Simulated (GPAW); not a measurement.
# YbS (Fm-3m) in GPAW: single point with PBE

Aim: the single point of YbS with PBE.

Everything below comes from runs of GPAW 26.7.0. Logs are shortened: lines on timing, memory, paths and dates and some standing lists are left out, and cuts for length are marked. The log counts tension as positive stress, the text compression.

### Step 1. Starting point

The structure is cubic, space group Fm-3m (No. 225). Conventional cell: a = 5.677 Å, b = 5.677 Å, c = 5.677 Å, α = 90.00°, β = 90.00°, γ = 90.00°. Yb (site symmetry m-3m) has 6 S at 2.84 Å as nearest neighbours. S (site symmetry m-3m) is surrounded by 6 Yb at 2.84 Å.

### Step 2. Single point, PBE, collinear spin, ferromagnetic start

Contents of POSCAR:

```
YbS
1.0
    0.0000000000      2.8385000000      2.8385000000
    2.8385000000      0.0000000000      2.8385000000
    2.8385000000      2.8385000000      0.0000000000
Yb S
1 1
Direct
    0.5000000000      0.5000000000      0.5000000000
    0.0000000000      0.0000000000      0.0000000000
```

Potentials or basis: GPAW PAW data sets (gpaw-data 1.2.1), pw.

Command:

```
$ OMP_NUM_THREADS=1 gpaw run POSCAR -p 'mode=PW(800),xc=PBE,kpts={size:(8,8,8),gamma:True},occupations={name:fermi-dirac,width:0.05},nbands=29,convergence={density:1e-05,energy:1e-05},maxiter=150,txt=gpaw.txt' --properties efsMm -w gs.gpw --modify 'atoms.set_initial_magnetic_moments([1.0, 0.0])'
```

Log:

```text
__  _  _
 | _ |_)|_||  |
 |__||  | ||/\| - 26.7.0

Input parameters:
  mode=PW(ecut=800.0),
  convergence={'density': 1e-05, 'energy': 1e-05},
  kpts=MonkhorstPack(size=[8, 8, 8], gamma=True),
  maxiter=150,
  nbands=29,
  occupations=Occupations(name='fermi-dirac', width=0.05),
  xc=XC(name='PBE')

Diagonalizing LCAO Hamiltonian
Converting LCAO to pw mode

                Yb

       S

Atoms  # Å, Bohr magnetons
|   | symbol |        x |        y |        z |    initial magnetic moments |
|---|--------|----------|----------|----------|-----------------------------|
| 0 |     Yb | 2.838500 | 2.838500 | 2.838500 | ( 0.0000,  0.0000,  1.0000) |
| 1 |      S | 0.000000 | 0.000000 | 0.000000 | ( 0.0000,  0.0000,  0.0000) |

Unit cell  # Å
| periodic |        x |        y |        z |  lengths |    angles |
|----------|----------|----------|----------|----------|-----------|
|      yes | 0.000000 | 2.838500 | 2.838500 | 4.014245 | 60.000000 |
|      yes | 2.838500 | 0.000000 | 2.838500 | 4.014245 | 60.000000 |
|      yes | 2.838500 | 2.838500 | 0.000000 | 4.014245 | 60.000000 |

Number of symmetries: 48
Symmetry operations  # r_c * U_cc + t_c -> r_c
|    | kind |            matrix            |
|----|------|------------------------------|
|  0 |  σ   |  1, 0, 0,  1, 0,-1,  1,-1, 0 |
|  1 |  C2  |  1, 0, 0,  1,-1, 0,  1, 0,-1 |
|  2 |  E   |  1, 0, 0,  0, 1, 0,  0, 0, 1 |
|  3 |  σ   |  1, 0, 0,  0, 0, 1,  0, 1, 0 |
|  4 |  C4  |  1, 0,-1,  1, 0, 0,  1,-1, 0 |
|  5 |  S6  |  1, 0,-1,  1,-1, 0,  1, 0, 0 |
|  6 |  σ   |  1, 0,-1,  0, 1,-1,  0, 0,-1 |
|  7 |  C3  |  1, 0,-1,  0, 0,-1,  0, 1,-1 |
|  8 |  S6  |  1,-1, 0,  1, 0, 0,  1, 0,-1 |
|  9 |  C4  |  1,-1, 0,  1, 0,-1,  1, 0, 0 |
| 10 |  C3  |  1,-1, 0,  0,-1, 1,  0,-1, 0 |
| 11 |  σ   |  1,-1, 0,  0,-1, 0,  0,-1, 1 |
| 12 |  σ   |  0, 1, 0,  1, 0, 0,  0, 0, 1 |
| 13 |  C4  |  0, 1, 0,  0, 1,-1, -1, 1, 0 |
| 14 |  C3  |  0, 1, 0,  0, 0, 1,  1, 0, 0 |
| 15 |  S6  |  0, 1, 0, -1, 1, 0,  0, 1,-1 |
| 16 |  C2  |  0, 1,-1,  1, 0,-1,  0, 0,-1 |
| 17 |  σ   |  0, 1,-1,  0, 1, 0, -1, 1, 0 |
| 18 |  S4  |  0, 1,-1,  0, 0,-1,  1, 0,-1 |
| 19 |  C4  |  0, 1,-1, -1, 1, 0,  0, 1, 0 |
| 20 |  C3  |  0, 0, 1,  1, 0, 0,  0, 1, 0 |
| 21 |  σ   |  0, 0, 1,  0, 1, 0,  1, 0, 0 |
| 22 |  S6  |  0, 0, 1,  0,-1, 1, -1, 0, 1 |
| 23 |  C4  |  0, 0, 1, -1, 0, 1,  0,-1, 1 |
| 24 |  S4  |  0, 0,-1,  1, 0,-1,  0, 1,-1 |
| 25 |  C3  |  0, 0,-1,  0, 1,-1,  1, 0,-1 |
| 26 |  C2  |  0, 0,-1,  0,-1, 0, -1, 0, 0 |
| 27 |  S6  |  0, 0,-1, -1, 0, 0,  0,-1, 0 |
| 28 |  S4  |  0,-1, 1,  1,-1, 0,  0,-1, 0 |
| 29 |  C4  |  0,-1, 1,  0, 0, 1, -1, 0, 1 |
| 30 |  C2  |  0,-1, 1,  0,-1, 0,  1,-1, 0 |
| 31 |  σ   |  0,-1, 1, -1, 0, 1,  0, 0, 1 |
| 32 |  C3  |  0,-1, 0,  1,-1, 0,  0,-1, 1 |
| 33 |  S6  |  0,-1, 0,  0, 0,-1, -1, 0, 0 |
| 34 |  S4  |  0,-1, 0,  0,-1, 1,  1,-1, 0 |
| 35 |  C2  |  0,-1, 0, -1, 0, 0,  0, 0,-1 |
| 36 |  C2  | -1, 1, 0,  0, 1, 0,  0, 1,-1 |
| 37 |  S6  | -1, 1, 0,  0, 1,-1,  0, 1, 0 |
| 38 |  S4  | -1, 1, 0, -1, 0, 1, -1, 0, 0 |
| 39 |  C3  | -1, 1, 0, -1, 0, 0, -1, 0, 1 |
| 40 |  S6  | -1, 0, 1,  0, 0, 1,  0,-1, 1 |
| 41 |  C2  | -1, 0, 1,  0,-1, 1,  0, 0, 1 |
| 42 |  C3  | -1, 0, 1, -1, 1, 0, -1, 0, 0 |
| 43 |  S4  | -1, 0, 1, -1, 0, 0, -1, 1, 0 |
| 44 |  C2  | -1, 0, 0,  0, 0,-1,  0,-1, 0 |
| 45 |  i   | -1, 0, 0,  0,-1, 0,  0, 0,-1 |
| 46 |  σ   | -1, 0, 0, -1, 1, 0, -1, 0, 1 |
| 47 |  C2  | -1, 0, 0, -1, 0, 1, -1, 1, 0 |

BZ-sampling:
  Number of BZ points: 512
  Number of IBZ points: 29

  Monkhorst-Pack size: [8, 8, 8]
  Monkhorst-Pack shift: [0.0625, 0.0625, 0.0625]

K-points  # in reciprocal-cell coordinates
|     |                                coordinates |     weight |
|-----|--------------------------------------------|------------|
|   0 | (  0.00000000,   0.00000000,   0.00000000) | 0.00195312 |
|   1 | (  0.12500000,   0.12500000,   0.00000000) | 0.01171875 |
|   2 | (  0.12500000,   0.12500000,   0.12500000) | 0.01562500 |
|   3 | (  0.25000000,   0.12500000,   0.12500000) | 0.02343750 |
|   4 | (  0.25000000,   0.25000000,   0.00000000) | 0.01171875 |
|   5 | (  0.25000000,   0.25000000,   0.12500000) | 0.04687500 |
|   6 | (  0.25000000,   0.25000000,   0.25000000) | 0.01562500 |
|   7 | (  0.37500000,   0.25000000,  -0.37500000) | 0.04687500 |
|   8 | (  0.37500000,   0.25000000,   0.12500000) | 0.04687500 |
|   9 | (  0.37500000,   0.25000000,   0.25000000) | 0.04687500 |
| ... |                                            |            |
|  28 | (  0.50000000,   0.50000000,   0.50000000) | 0.00781250 |

Plane wave coefficients: 2397
Cutoff: 800.0 eV

Spin-components: 2 (collinear spins)
Bands:           29
Projectors:      13
Spin-degeneracy: 1
Datatype:        complex128

Density:
  Valence electrons: 30.0
  Components: 2
  Grid points: [27 27 27]
  Charge: 0.0  # |e|

Potential:
  Grid points: [27 27 27]

species:
  Yb:
    name:    Ytterbium
    Z:       70.0
    valence: 24
    core:    46
    charge:  0.0  # [|e|]
    compensation charges:
      type: gauss
      rc: 0.35  # [Å]
      lmax: 2
    cutoffs:
      filter: 1.17  # [Å]
      core: 1.64  # [Å]
    projectors
    | kind |    occ | energy [eV] | rcut [Å] |
    |------|--------|-------------|----------|
    |   5s |  2.000 |     -54.928 |    1.164 |
    |   6s |  2.000 |      -3.920 |    1.164 |
    |   5p |  6.000 |     -27.426 |    1.164 |
    |   6p |  0.000 |      -1.107 |    1.164 |
    |   5d |  0.000 |      -0.667 |    1.164 |
    |   4f | 14.000 |      -3.009 |    1.164 |
    |    d |        |      26.544 |    1.164 |
    |    f |        |      24.202 |    1.164 |

    Using partial waves for Yb as LCAO basis

  S:
    name:    Sulfur
    Z:       16.0
    valence: 6
    core:    10
    charge:  0.0  # [|e|]
    compensation charges:
      type: gauss
      rc: 0.24  # [Å]
      lmax: 2
    cutoffs:
      filter: 1.77  # [Å]
      core: 1.66  # [Å]
    projectors
    | kind |    occ | energy [eV] | rcut [Å] |
    |------|--------|-------------|----------|
    |   3s |  2.000 |     -17.254 |    0.974 |
    |   3p |  4.000 |      -7.008 |    0.979 |
    |    s |        |       9.957 |    0.974 |
    |    p |        |      20.203 |    0.979 |
    |    d |        |       0.000 |    0.900 |

    Using partial waves for S as LCAO basis

Reference energy: -393442.892539  # eV

eigensolver:
  PPCG
  Converge bands: occupied
  niter=2

density mixing:
  MSR1-Mixer
  Pratt-step length: 0.05
  Maximum mixing coefficient: 0.75
  Old densities: 10
  SVD Regularization: 0.005
  Good broyden scale: 1.0
  Trust region scale: 1.0
  Backstep threshold: 4.0
  History deletion threshold: 6.0
  Fourier metric: weight=20.0, sigma=0.015

occupation numbers:
  Fermi-Dirac:
    width: 0.0500  # eV

poisson solver:
  ecut: 6400.0  # eV

xc functional:
  name: PBE with 2 nearest neighbor stencil

convergence criteria:
- Maximum integral of absolute [dens]ity change: 1e-05 electrons / valence electron
- Maximum [total energy] change in last 3 cyles: 1e-05 eV / valence electron
- Maximum integral of absolute [eigenst]ate change: 4e-08 eV^2 / valence electron
maximum number of iterations: 150

SCF iterations
|iter     | |      energy | eigst |  dens |  magmom |
|---------|-|-------------|-------|-------|---------|
|iter:   1| |  -15.380125 | -0.10 |       |  +0.8292|
|iter:   2| |  -13.692789 | -2.01 | -0.95 |  +0.7877|
|iter:   3| |  -13.176077 | -0.18 | -1.00 |  +0.3261|
|iter:   4| |  -10.217986 | -0.59 | -0.70 |  +0.4167|
|iter:   5| |   -9.787216 | -2.23 | -1.31 |  +0.3150|
|iter:   6| |   -9.708867 | -1.36 | -1.46 |  +0.0379|
|iter:   7| |   -9.588322 | -2.86 | -1.52 |  -0.1306|
|iter:   8| |   -9.557248 | -3.52 | -1.71 |  -0.2562|
|iter:   9| |   -9.524021 | -2.42 | -1.74 |  -0.1625|
|iter:  10| |   -9.524998 | -4.29 | -2.12 |  -0.0721|
|iter:  11| |   -9.523435 | -4.29 | -2.38 |  -0.0297|
|iter:  12| |   -9.523187 | -5.23 | -2.80 |  -0.0068|
|iter:  13| |   -9.523062 | -5.77 | -3.28 |  -0.0005|
|iter:  14| |   -9.523042c| -7.10 | -4.03 |  -0.0001|
|iter:  15| |   -9.523042c| -7.95c| -4.71 |  -0.0000|
|iter:  16| |   -9.523040c| -7.65c| -4.95 |  +0.0000|
|iter:  17| |   -9.523040c| -8.94c| -5.52c|  -0.0000|

Converged in 17 steps
Energy contributions relative to reference atoms: (reference = -393442.892539)

Energy contributions:
  Kinetic:         -23.757988
  Coulomb:          21.725901
  Zero:              0.360746
  External:          0.000000
  Xc:               -7.845565
  Entropy:          -0.012270
  Spinorbit:         0.000000
  ----------------------------
  Free energy:      -9.529175
  Extrapolated:     -9.523040

dipole moment: (-18.173762, -18.173762, -18.173762)  # |e|*Ang

Total magnetic moment: (0.000000, 0.000000, -0.000004)

Local magnetic moments
|        x |        y |         z |
|----------|----------|-----------|
| 0.000000 | 0.000000 | -0.000015 |  # Yb   0
| 0.000000 | 0.000000 | -0.000008 |  # S    1

Fermi level: 8.490
Eigenvalues  # (at kpt = [0.000, 0.000, 0.000])
| band index |      eig [eV] | occ [0-1] |      eig [eV] | occ [0-1] |
|------------|---------------|-----------|---------------|-----------|
|          0 |       -43.073 |     1.000 |       -43.073 |     1.000 |
|        ... |               |           |               |           |
|          7 |         5.588 |     1.000 |         5.588 |     1.000 |
|          8 |         8.086 |     1.000 |         8.086 |     1.000 |
|          9 |         8.202 |     0.997 |         8.202 |     0.997 |
|         10 |         8.202 |     0.997 |         8.202 |     0.997 |
|         11 |         8.202 |     0.997 |         8.202 |     0.997 |
|         12 |         8.423 |     0.792 |         8.423 |     0.792 |
[... 8 lines left out ...]
|         21 |        16.512 |     0.000 |        16.512 |     0.000 |
|         22 |        22.056 |     0.000 |        22.056 |     0.000 |
|        ... |               |           |               |           |
|         28 |        26.041 |     0.000 |        26.041 |     0.000 |

No gap
No difference between direct/indirect transitions

Forces  # eV/Ang
|       x |        y |        z |
|---------|----------|----------|
| 0.00000 | -0.00000 | -0.00000 |  # Yb   0
| 0.00000 | -0.00000 | -0.00000 |  # S    1

Stress tensor  # eV/Ang^3
|        x |         y |         z |
|----------|-----------|-----------|
| 0.014997 |  0.000000 |  0.000000 |
| 0.000000 |  0.014997 | -0.000000 |
| 0.000000 | -0.000000 |  0.014997 |

# Writing to gs.gpw (mode='')
```

Wall time 2.4 min (1 thread of Intel Xeon Platinum 8488C (Sapphire Rapids), shared host); peak memory 0.27 GiB.

Results:

- Free energy: -9.5292 eV
- Pressure: -2.4 GPa
- Band gap on the k mesh: none (metal or under the smearing width)
- Net moment: 0.00 μB per cell

Caveat: one-centre terms of the f shell are cut off; spin-orbit coupling is left out, which moves the levels of the heavy elements; without U or exact exchange the f levels are misplaced, which can shift volumes. With open d or f shells a metallic result of PBE can be an artefact of self-interaction; +U or a hybrid may open a gap.
